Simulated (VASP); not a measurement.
# LiB (P6_3/mmc) in VASP: equation of state

Aim: energy against volume of LiB in PBE, for its equilibrium volume and stiffness.

All numbers are computed with VASP 6.6.1; they aren't measurements. Logs are shortened: lines on timing, memory, paths and dates and some standing lists are left out, and cuts for length are marked.

## (1) Starting point

The structure is hexagonal, space group P6_3/mmc (No. 194). Conventional cell: a = 4.010 Å, b = 4.010 Å, c = 3.095 Å, α = 90.00°, β = 90.00°, γ = 120.00°. B (site symmetry -6m2) has 2 B at 1.55 Å as nearest neighbours. Li (site symmetry -6m2) has 3 B at 2.32 Å as nearest neighbours.

The cell comes from a database or a generator and needn't be the stable form of this composition.

## (2) Equation of state, PBE, 10.13 Å³/atom (volume scaled by 0.94)

INCAR reads:

```
SYSTEM = LiB
PREC = Accurate
ENCUT = 520
EDIFF = 1E-7
ISMEAR = -1
SIGMA = 0.05
LREAL = .FALSE.
LASPH = .TRUE.
NELM = 60
ALGO = Normal
ISIF = 2
LWAVE = .FALSE.
LCHARG = .FALSE.
GGA = PE
NBANDS = 14
```

KPOINTS reads:

```
Automatic mesh
0
G
  8 8 9
  0 0 0
```

POSCAR reads:

```
LiB
1.0
    3.9278501680      0.0000000000      0.0000000000
   -1.9639250840      3.4016180277      0.0000000000
    0.0000000000      0.0000000000      3.0321914647
B Li
2 2
Direct
    0.0000000000      0.0000000000      0.7500000000
    0.0000000000      0.0000000000      0.2500000000
    0.6666666667      0.3333333333      0.7500000000
    0.3333333333      0.6666666667      0.2500000000
```

Potentials or basis: VASP PAW PBE potentials, release 64 (B, Li_sv).

Launch:

```console
cat potpaw_PBE.64/B/POTCAR potpaw_PBE.64/Li_sv/POTCAR > POTCAR
mpirun -np 1 vasp_std > vasp.out
```

OUTCAR:

```text
SYSTEM = LiB
   PREC = Accurate
   ENCUT = 520
   EDIFF = 1E-7
   ISMEAR = -1
   LREAL = .FALSE.
   LASPH = .TRUE.
   NELM = 60
   ISIF = 2
   GGA = PE

 ion  position               nearest neighbor table
   1  0.000  0.000  0.750-   2 1.52   2 1.52   3 2.27   3 2.27   3 2.27
   2  0.000  0.000  0.250-   1 1.52   1 1.52   4 2.27   4 2.27   4 2.27
   3  0.667  0.333  0.750-   1 2.27   1 2.27   1 2.27
   4  0.333  0.667  0.250-   2 2.27   2 2.27   2 2.27

  LATTYP: Found a hexagonal cell.
 ALAT       =     3.9278501680
 C/A-ratio  =     0.7719722838

  Lattice vectors:

 A1 = (   3.9278501680,   0.0000000000,   0.0000000000)
 A2 = (  -1.9639250840,   3.4016180277,   0.0000000000)
 A3 = (   0.0000000000,   0.0000000000,   3.0321914647)

Analysis of symmetry for initial positions (statically):
=====================================================================
 Subroutine PRICEL returns:
 Original cell was already a primitive cell.

 Routine SETGRP: Setting up the symmetry group for a
 hexagonal supercell.

 Subroutine GETGRP returns: Found 24 space group operations
 (whereof 12 operations were pure point group operations)
 out of a pool of 24 trial point group operations.

The static configuration has the point symmetry D_3d.
 The point group associated with its full space group is D_6h.

Analysis of symmetry for dynamics (positions and initial velocities):
=====================================================================
 Subroutine PRICEL returns:
 Original cell was already a primitive cell.

 Routine SETGRP: Setting up the symmetry group for a
 hexagonal supercell.

 Subroutine GETGRP returns: Found 24 space group operations
 (whereof 12 operations were pure point group operations)
 out of a pool of 24 trial point group operations.

The dynamic configuration has the point symmetry D_3d.
 The point group associated with its full space group is D_6h.

 Subroutine INISYM returns: Found 24 space group operations
 (whereof 12 operations are pure point group operations),
 and found     1 'primitive' translations

----------------------------------------------------------------------------------------

                                     Primitive cell

  volume of cell :      40.5132

  direct lattice vectors                    reciprocal lattice vectors
     3.927850168  0.000000000  0.000000000     0.254592196  0.146988873  0.000000000
    -1.963925084  3.401618028  0.000000000     0.000000000  0.293977746  0.000000000
     0.000000000  0.000000000  3.032191465     0.000000000  0.000000000  0.329794478

  length of vectors
     3.927850168  3.927850168  3.032191465     0.293977746  0.293977746  0.329794478

  position of ions in fractional coordinates (direct lattice)
     0.000000000  0.000000000  0.750000000
     0.000000000  0.000000000  0.250000000
     0.666666667  0.333333333  0.750000000
     0.333333333  0.666666667  0.250000000

  ion indices of the primitive-cell ions
   primitive index   ion index
                 1           1
                 2           2
                 3           3
                 4           4

----------------------------------------------------------------------------------------

 KPOINTS: Automatic mesh

Automatic generation of k-mesh.
 Grid dimensions read from file:
 generate k-points for:    8    8    9

 Generating k-lattice:

  Cartesian coordinates                     Fractional coordinates (reciprocal lattice)
     0.031824025  0.018373609  0.000000000     0.125000000  0.000000000  0.000000000
     0.000000000  0.036747218  0.000000000     0.000000000  0.125000000  0.000000000
     0.000000000  0.000000000  0.036643831     0.000000000  0.000000000  0.111111111

  Length of vectors
     0.036747218  0.036747218  0.036643831

  Shift w.r.t. Gamma in fractional coordinates (k-lattice)
     0.000000000  0.000000000  0.000000000

 Subroutine IBZKPT returns following result:
 ===========================================

 Found     50 irreducible k-points:

 Following reciprocal coordinates:
            Coordinates               Weight
  0.000000  0.000000  0.000000      1.000000
  0.125000 -0.000000  0.000000      6.000000
  0.250000 -0.000000  0.000000      6.000000
  0.375000 -0.000000  0.000000      6.000000
  0.500000 -0.000000  0.000000      3.000000
  0.125000  0.125000  0.000000      6.000000
[... 42 lines left out ...]
  0.250000  0.250000  0.444444     12.000000
  0.375000  0.250000  0.444444     12.000000
   k-points           NKPTS =     50   k-points in BZ     NKDIM =     50   number of bands    NBANDS=     14
   number of dos      NEDOS =    301   number of ions     NIONS =      4
   total plane-waves  NPLWV =  21600
   dimension x,y,z NGX =    30 NGY =   30 NGZ =   24
   dimension x,y,z NGXF=    60 NGYF=   60 NGZF=   48
   ions per type =               2   2
   NGX,Y,Z   is equivalent  to a cutoff of  12.70, 12.70, 13.16 a.u.
   NGXF,Y,Z  is equivalent  to a cutoff of  25.39, 25.39, 26.32 a.u.
[... 76 lines left out ...]
      9       7.2778      0.00000
     10       9.5946      0.00000
     11      13.6095      0.00000
     12      13.6250      0.00000
     13      13.6250      0.00000
     14      14.7161      0.00000

 k-point     2 :       0.1250   -0.0000    0.0000
  band No.  band energies     occupation
      1     -42.6627      2.00000
      2     -42.6010      2.00000
      3      -7.1178      2.00000
      4      -0.3093      2.00000
      5       0.4727      2.00000
      6       0.7548      2.00000
      7       6.9325      0.00000
      8       7.5850      0.00000
      9       7.8199      0.00000
     10       9.9683      0.00000
     11      13.2424      0.00000
     12      13.4607      0.00000
     13      13.5204      0.00000
     14      15.2466      0.00000

 k-point     3 :       0.2500   -0.0000    0.0000
  band No.  band energies     occupation
      1     -42.6563      2.00000
      2     -42.6070      2.00000
      3      -6.9337      2.00000
      4      -0.4734      2.00000
      5      -0.2429      2.00000
      6       0.3633      2.00000
      7       6.7322      0.00000
      8       8.8574      0.00000
      9       9.2410      0.00000
     10      10.7156      0.00000
     11      12.7139      0.00000
     12      13.1534      0.00000
     13      13.2868      0.00000
     14      16.3905      0.00000

 k-point     4 :       0.3750   -0.0000    0.0000
  band No.  band energies     occupation
      1     -42.6476      2.00000
      2     -42.6151      2.00000
      3      -6.7194      2.00000
      4      -1.2820      2.00000
      5      -0.1746      2.00000
      6       0.0385      2.00000
      7       6.5720      0.00000
      8      10.1332      0.00000
      9      11.1548      0.00000
     10      11.4437      0.00000
     11      12.4284      0.00000
     12      12.9012      0.00000
     13      13.0630      0.00000
     14      16.5563      0.00000

 k-point     5 :       0.5000   -0.0000    0.0000
  band No.  band energies     occupation
      1     -42.6423      2.00000
      2     -42.6202      2.00000
      3      -6.6186      2.00000
      4      -1.5981      2.00000
      5      -0.1459      2.00000
      6      -0.0823      2.00000
      7       6.5187      0.00000
      8      10.5577      0.00000
      9      12.0423      0.00000
     10      12.3781      0.00000
     11      12.6764      0.00000
[... 548 lines left out ...]
 k-point    38 :       0.3750    0.1250    0.3333
  band No.  band energies     occupation
      1     -42.6314      2.00000
      2     -42.6204      2.00000
      3      -5.4582      2.00000
      4      -2.4425      2.00000
      5       0.0590      2.00000
      6       1.3367      2.00000
      7       4.5945      0.00000
      8       6.4617      0.00000
      9       8.7711      0.00000
     10      10.2216      0.00000
     11      13.0718      0.00000
     12      13.5626      0.00000
     13      15.8645      0.00000
     14      16.2123      0.00000

 k-point    39 :       0.2500    0.2500    0.3333
  band No.  band energies     occupation
      1     -42.6314      2.00000
      2     -42.6204      2.00000
      3      -5.4592      2.00000
      4      -2.4376      2.00000
      5       0.2596      2.00000
      6       0.9700      2.00000
      7       5.0449      0.00000
      8       6.0498      0.00000
      9       9.5597      0.00000
     10       9.9237      0.00000
     11      12.7470      0.00000
     12      12.9448      0.00000
     13      15.9571      0.00000
     14      16.2419      0.00000

 k-point    40 :       0.3750    0.2500    0.3333
  band No.  band energies     occupation
      1     -42.6281      2.00000
      2     -42.6235      2.00000
      3      -5.3854      2.00000
      4      -2.3830      2.00000
      5       0.1554      2.00000
      6       0.6679      2.00000
      7       5.0616      0.00000
      8       5.7753      0.00000
      9       9.9502      0.00000
     10      10.8994      0.00000
     11      11.9634      0.00000
     12      12.8178      0.00000
     13      16.1545      0.00000
     14      16.2748      0.00000

 [... further k-points ...]
[... 5 lines left out ...]
  --------------------------------------------------------------------------------------
  -------------------------------------------------------------------------------------
  Total        0.6477990      0.6477990      3.8152570      0.0000000     -0.0000000      0.0000000
  in kB       25.6185034     25.6185034    150.8819534      0.0000000     -0.0000000      0.0000000
  external PRESSURE =      67.3729868 kB  Pullay stress =       0.0000000 kB

 VOLUME and BASIS-vectors are now :
 -----------------------------------------------------------------------------
  energy-cutoff  :      520.00
  volume of cell :       40.51
      direct lattice vectors                 reciprocal lattice vectors
     3.927850168  0.000000000  0.000000000     0.254592196  0.146988873  0.000000000
    -1.963925084  3.401618028  0.000000000     0.000000000  0.293977746  0.000000000
     0.000000000  0.000000000  3.032191465     0.000000000  0.000000000  0.329794478

 POSITION                                       TOTAL-FORCE (eV/Angst)
 -----------------------------------------------------------------------------------
      0.00000      0.00000      2.27414         0.000000     -0.000000     -0.000000
      0.00000      0.00000      0.75805        -0.000000      0.000000      0.000000
      1.96393      1.13387      2.27414         0.000000     -0.000000      0.000000
     -0.00000      2.26775      0.75805        -0.000000      0.000000      0.000000
 -----------------------------------------------------------------------------------
    total drift:                               -0.000000      0.000000     -0.000000

  FREE ENERGIE OF THE ION-ELECTRON SYSTEM (eV)
  ---------------------------------------------------
  free  energy   TOTEN  =       -17.8111789162 eV

  energy  without entropy=      -17.8044938862  energy(sigma->0) =      -17.80783640
```

Run time: 17 s. Hardware: 1 thread of AMD EPYC 9R45 (Zen 5), shared host; peak memory 0.13 GiB.

Results:

| Item | Value |
| --- | --- |
| Free energy | -17.8112 eV |
| Band gap on the k mesh | none (metal or under the smearing width) |

Caveat: the cutoff is under 1.25 times the usual one of these potentials, so pressure, stress and relaxed cells hold a basis-set (Pulay) error.

## (3) Equation of state, PBE, 10.34 Å³/atom (volume scaled by 0.96)

INCAR reads:

```
SYSTEM = LiB
ALGO     = Normal         ! electronic algorithm
EDIFF    = 1E-7           ! SCF threshold, eV
ENCUT    = 520            ! plane-wave cutoff, eV
GGA      = PE             ! functional
ISIF     = 2              ! what is computed and relaxed
ISMEAR   = -1             ! smearing method
LASPH    = .True.         ! aspherical terms in the spheres
LCHARG   = .False.        ! write CHGCAR
LREAL    = .False.        ! projectors in reciprocal space
LWAVE    = .False.        ! write WAVECAR
NBANDS   = 14             ! bands
NELM     = 80             ! most SCF steps
PREC     = Accurate       ! precision mode
SIGMA    = 0.05           ! smearing width, eV
```

KPOINTS reads:

```
k-points
0
Gamma
  8 8 9
  0 0 0
```

POSCAR reads:

```
LiB
1.0
    3.9555119961      0.0000000000      0.0000000000
   -1.9777559980      3.4255738735      0.0000000000
    0.0000000000      0.0000000000      3.0535456293
B Li
2 2
Direct
    0.0000000000      0.0000000000      0.7500000000
    0.0000000000      0.0000000000      0.2500000000
    0.6666666667      0.3333333333      0.7500000000
    0.3333333333      0.6666666667      0.2500000000
```

Potentials or basis: VASP PAW PBE potentials, release 64 (B, Li_sv).

Launch:

```console
cat potpaw_PBE.64/B/POTCAR potpaw_PBE.64/Li_sv/POTCAR > POTCAR
mpirun -np 1 vasp_std > vasp.out
```

It took 19 s on 1 thread of AMD EPYC 9R45 (Zen 5), shared host; peak memory 0.13 GiB.

Results (log left out):

```
Free energy            : -17.8424 eV
Band gap on the k mesh : none (metal or under the smearing width)
```

Caveat: the cutoff is under 1.25 times the usual one of these potentials, so pressure, stress and relaxed cells hold a basis-set (Pulay) error.

## (4) Equation of state, PBE, 10.56 Å³/atom (volume scaled by 0.98)

INCAR reads:

```
ALGO = Normal
EDIFF = 1E-7
ENCUT = 520
GGA = PE
ISIF = 2
ISMEAR = -1
LASPH = True
LCHARG = False
LREAL = False
LWAVE = False
NBANDS = 14
NELM = 60
PREC = Accurate
SIGMA = 0.05
```

KPOINTS reads:

```
k-points
0
Gamma
  8 8 9
```

POSCAR reads:

```
LiB
1.0
    3.9827922512      0.0000000000      0.0000000000
   -1.9913961256      3.4491992675      0.0000000000
    0.0000000000      0.0000000000      3.0746052301
B Li
2 2
Direct
    0.0000000000      0.0000000000      0.7500000000
    0.0000000000      0.0000000000      0.2500000000
    0.6666666667      0.3333333333      0.7500000000
    0.3333333333      0.6666666667      0.2500000000
```

Launch:

```console
cat potpaw_PBE.64/B/POTCAR potpaw_PBE.64/Li_sv/POTCAR > POTCAR
mpirun -np 1 vasp_std > vasp.out
```

It took 16 s on 1 thread of AMD EPYC 9R45 (Zen 5), shared host; peak memory 0.13 GiB.

Results (log left out):

```
Free energy            : -17.8627 eV
Band gap on the k mesh : none (metal or under the smearing width)
```

Caveat: the cutoff is under 1.25 times the usual one of these potentials, so pressure, stress and relaxed cells hold a basis-set (Pulay) error.

## (5) Equation of state, PBE, 10.99 Å³/atom (volume scaled by 1.02)

INCAR reads:

```
SYSTEM = LiB
  ALGO = Normal
  EDIFF = 1E-7
  ENCUT = 520
  GGA = PE
  ISIF = 2
  ISMEAR = -1
  LASPH = .True.
  LCHARG = .False.
  LREAL = .False.
  LWAVE = .False.
  NBANDS = 14
  NELM = 100
  PREC = Accurate
  SIGMA = 0.05
```

KPOINTS reads:

```
k-points
0
Gamma
  8 8 9
  0 0 0
```

POSCAR reads:

```
LiB
1.0
    4.0362589299      0.0000000000      0.0000000000
   -2.0181294649      3.4955027694      0.0000000000
    0.0000000000      0.0000000000      3.1158800242
B Li
2 2
Direct
    0.0000000000      0.0000000000      0.7500000000
    0.0000000000      0.0000000000      0.2500000000
    0.6666666667      0.3333333333      0.7500000000
    0.3333333333      0.6666666667      0.2500000000
```

Launch:

```console
cat potpaw_PBE.64/B/POTCAR potpaw_PBE.64/Li_sv/POTCAR > POTCAR
mpirun -np 1 vasp_std > vasp.out
```

Wall time 16 s (1 thread of AMD EPYC 9R45 (Zen 5), shared host); peak memory 0.13 GiB.

The run converged. Its results:

```
Free energy            : -17.8739 eV
Band gap on the k mesh : none (metal or under the smearing width)
```

Caveat: the cutoff is under 1.25 times the usual one of these potentials, so pressure, stress and relaxed cells hold a basis-set (Pulay) error.

## (6) Equation of state, PBE, 11.21 Å³/atom (volume scaled by 1.04)

INCAR reads:

```
  PREC = Accurate
  ENCUT = 520
  EDIFF = 1E-7
  ISMEAR = -1
  SIGMA = 0.05
  LREAL = False
  LASPH = True
  NELM = 100
  ALGO = Normal
  ISIF = 2
  LWAVE = False
  LCHARG = False
  GGA = PE
  NBANDS = 14
```

KPOINTS reads:

```
Automatic mesh
0
Gamma
  8 8 9
```

POSCAR reads:

```
LiB
1.0
    4.0624691378      0.0000000000      0.0000000000
   -2.0312345689      3.5182014754      0.0000000000
    0.0000000000      0.0000000000      3.1361135783
B Li
2 2
Direct
    0.0000000000      0.0000000000      0.7500000000
    0.0000000000      0.0000000000      0.2500000000
    0.6666666667      0.3333333333      0.7500000000
    0.3333333333      0.6666666667      0.2500000000
```

Potentials or basis: VASP PAW PBE potentials, release 64 (B, Li_sv).

Launch:

```console
cat potpaw_PBE.64/B/POTCAR potpaw_PBE.64/Li_sv/POTCAR > POTCAR
mpirun -np 1 vasp_std > vasp.out
```

It took 17 s on 1 thread of AMD EPYC 9R45 (Zen 5), shared host; peak memory 0.13 GiB.

It converged, with:

```
Free energy            : -17.8665 eV
Band gap on the k mesh : none (metal or under the smearing width)
```

Caveat: the cutoff is under 1.25 times the usual one of these potentials, so pressure, stress and relaxed cells hold a basis-set (Pulay) error.

## (7) Equation of state, PBE, 11.42 Å³/atom (volume scaled by 1.06)

INCAR reads:

```
SYSTEM = LiB
  PREC = Accurate
  ENCUT = 520
  EDIFF = 1E-7
  ISMEAR = -1
  SIGMA = 0.05
  LREAL = .FALSE.
  LASPH = .TRUE.
  NELM = 100
  ALGO = Normal
  ISIF = 2
  LWAVE = .FALSE.
  LCHARG = .FALSE.
  GGA = PE
  NBANDS = 14
```

KPOINTS reads:

```
regular mesh
0
G
  8 8 9
  0 0 0
```

POSCAR reads:

```
LiB
1.0
    4.0883454351      0.0000000000      0.0000000000
   -2.0441727176      3.5406110062      0.0000000000
    0.0000000000      0.0000000000      3.1560893626
B Li
2 2
Direct
    0.0000000000      0.0000000000      0.7500000000
    0.0000000000      0.0000000000      0.2500000000
    0.6666666667      0.3333333333      0.7500000000
    0.3333333333      0.6666666667      0.2500000000
```

Launch:

```console
cat potpaw_PBE.64/B/POTCAR potpaw_PBE.64/Li_sv/POTCAR > POTCAR
mpirun -np 1 vasp_std > vasp.out
```

It took 18 s on 1 thread of AMD EPYC 9R45 (Zen 5), shared host; peak memory 0.13 GiB.

The run converged. Its results:

```
Free energy            : -17.8512 eV
Band gap on the k mesh : none (metal or under the smearing width)
```

Caveat: the cutoff is under 1.25 times the usual one of these potentials, so pressure, stress and relaxed cells hold a basis-set (Pulay) error.

## (8) Equation of state, PBE

No new run: the results of the series are fitted here.

What came out:

| Item | Value |
| --- | --- |
| Equilibrium volume | 10.91 Å³/atom |
| Bulk modulus at fixed shape and positions | 82 GPa |
| Pressure derivative of the bulk modulus | 3.4 |

Energy against volume, from the lowest point:
```
volume (Å³/atom)  energy (meV/atom)
          10.128              15.69
          10.344               7.87
          10.559               2.80
          10.775               0.24
          10.990               0.00
          11.206               1.87
          11.421               5.68
```

Caveat: the cutoff is under 1.25 times the usual one of these potentials, so pressure, stress and relaxed cells hold a basis-set (Pulay) error; the cell was scaled at fixed shape and fractional positions, which overstates the stiffness of a crystal with free parameters, most of all of layers and chains.
